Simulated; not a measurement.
A run of the program is set up as follows.

File input.yaml:

```yaml
crystal:
  lattice:
    - [3.63966418, 0.0, 0.0]
    - [-1.81983209, 3.1520416411, 0.0]
    - [0.0, 0.0, 6.05556247]
  atoms:
    - { symbol: Hf, position: [0.0, 0.0, 0.0] }
    - { symbol: S, position: [0.3333333333, 0.6666666667, 0.23604795] }
    - { symbol: S, position: [0.6666666667, 0.3333333333, 0.76395205] }
hamiltonian:
  xc: revpbe
  pseudopotentials: { kind: paw }
kpoints:
  mp_grid: { grid: [8, 8, 5] }
  band_path:
    path:
      - [[0.0, 0.0, 0.0], [0.5, 0.0, 0.0], [0.3333333333, 0.3333333333, 0.0], [0.0, 0.0, 0.0], [0.0, 0.0, 0.5], [0.5, 0.0, 0.5], [0.3333333333, 0.3333333333, 0.5], [0.0, 0.0, 0.5]]
      - [[0.5, 0.0, 0.5], [0.5, 0.0, 0.0]]
      - [[0.3333333333, 0.3333333333, 0.0], [0.3333333333, 0.3333333333, 0.5]]
    npoints: 14
scf:
  occupations: { method: fermi_dirac, width: 0.05 }
  n_extra_bands: 7
output:
  forces: true
  stress: true
  eigenvalues: true
  fatbands: true
  write_density: true
  write_potential: true
  elf: true
  volumetric_format: npy
```

Potentials or basis: built-in PAW.

Command:

```console
$ dft run input.yaml --threads 2 --pin off --max-ram 5632MiB --backend cpu --events-out ev --progress --plain --runs-dir out
```

**Question.** Predict the pressure.

**Answer.** 3.6 GPa.

**Question.** What does it give for the largest force?

**Answer.** 0.291 eV/Å.

**Question.** Estimate the band gap along the path.

**Answer.** 1.23 eV, indirect (least direct gap 2.03 eV).

**Question.** Estimate the band gap on the k mesh.

**Answer.** 1.26 eV, indirect (least direct gap 1.97 eV).

Stress tensor (GPa, compression positive):
```
3.33 0.00 0.00
0.00 3.33 0.00
0.00 0.00 4.12
```

Caveat: spin-orbit coupling is left out, which moves the levels of the heavy elements; this functional lacks dispersion, which binds the layers, so the pressure and a relaxed spacing across them are unreliable; the PAW data sets come from PBE, with cores solved anew for the run's functional, which leaves a small shift of forces and pressure.

**Experimental background.**

From “Stress-Tuned Optical Transitions in Layered 1T-MX2 (M= Hf, Zr, Sn; X= S, Se) Crystals”, 2022, arxiv:2210.12074, for a bulk crystal of HfS2: band gap 1.96 eV (indirect).

Against the measured gap of HfS2, 1.96 eV (indirect; quoted in “Stress-Tuned Optical Transitions in Layered 1T-MX2 (M= Hf, Zr, Sn; X= S, Se) Crystals”, 2022, arxiv:2210.12074), the calculated 1.23 eV is off by -0.73 eV. Spin-orbit coupling on Hf is left out. The value is that of revPBE, without temperature or zero-point motion. Semilocal functionals fall short of measured gaps as a rule. The cell is a database's relaxed one, not the measured one, which moves gaps too.

The revPBE band structure behind this (3 atoms in its input) took 8.1 s of wall time on 2 threads of Intel Xeon at 2.7 GHz, with a peak memory of 0.44 GiB. The host was shared with other jobs. The program was a development build.
